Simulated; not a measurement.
SnS:

```
Sn S
1.0
    11.20000    0.00000    0.00000
     0.00000    3.98700    0.00000
     0.00000    0.00000    4.33400
Sn S
4 4
Direct
  0.88060 0.75000 0.88020
  0.61940 0.25000 0.38020
  0.38060 0.75000 0.61980
  0.11940 0.25000 0.11980
  0.14920 0.75000 0.52070
  0.35080 0.25000 0.02070
  0.64920 0.75000 0.97930
  0.85080 0.25000 0.47930
```

- Program: an electronic-structure code
- Task: relaxation of cell and atoms
- Functional: RPBE
- Dispersion: D4
- Potentials or basis: built-in PAW
- Cutoff: 420 eV (not typed: the program's choice for these potentials)
- k mesh: 3 × 7 × 6
- Occupations: fermi-dirac, width 0.05 eV
- Spin: no spin polarisation

At the start: volume 24.19 Å³/atom.

Task: How do energy, volume and symmetry change on relaxing?

Result: It ends after 8 steps and the volume is 23.15 Å³/atom (-4.3 %); space group Pnma (No. 62, to 0.05 Å).

The path:
```tsv
step	energy change (eV)	largest force (eV/Å)	volume (Å³)
1	0.0000	0.1298	193.53
2	-0.0067	0.1185	183.20
3	-0.0467	0.0597	186.48
4	-0.0498	0.0467	186.03
5	-0.0546	0.0213	185.25
6	-0.0562	0.0190	185.24
7	-0.0563	0.0025	185.19
8	-0.0546	0.0023	185.19
```

Final structure:
```
CELL_PARAMETERS angstrom
11.09491 0.00000 0.00000
0.00000 4.00635 0.00000
0.00000 0.00000 4.16616
ATOMIC_POSITIONS crystal
Sn 0.88182 0.75000 0.90397
Sn 0.61818 0.25000 0.40397
Sn 0.38182 0.75000 0.59603
Sn 0.11818 0.25000 0.09603
S 0.14641 0.75000 0.52334
S 0.35359 0.25000 0.02334
S 0.64641 0.75000 0.97666
S 0.85359 0.25000 0.47666
```

Caveat: the plane-wave basis is chosen anew once the cell has moved, so the energies of steps on either side of that aren't comparable; the PAW data sets come from PBE, with cores solved anew for the run's functional, which leaves a small shift of forces and pressure.

The RPBE+D4 cell relaxation behind this (8 atoms in its input) took 57 s of wall time on 4 threads of Intel Xeon at 2.7 GHz, with a peak memory of 0.73 GiB. The command was `dft run input.yaml --threads 4 --pin off --max-ram 11264MiB --backend cpu --events-out ev --progress --plain --runs-dir out`. The host was shared, and the program was a development build.
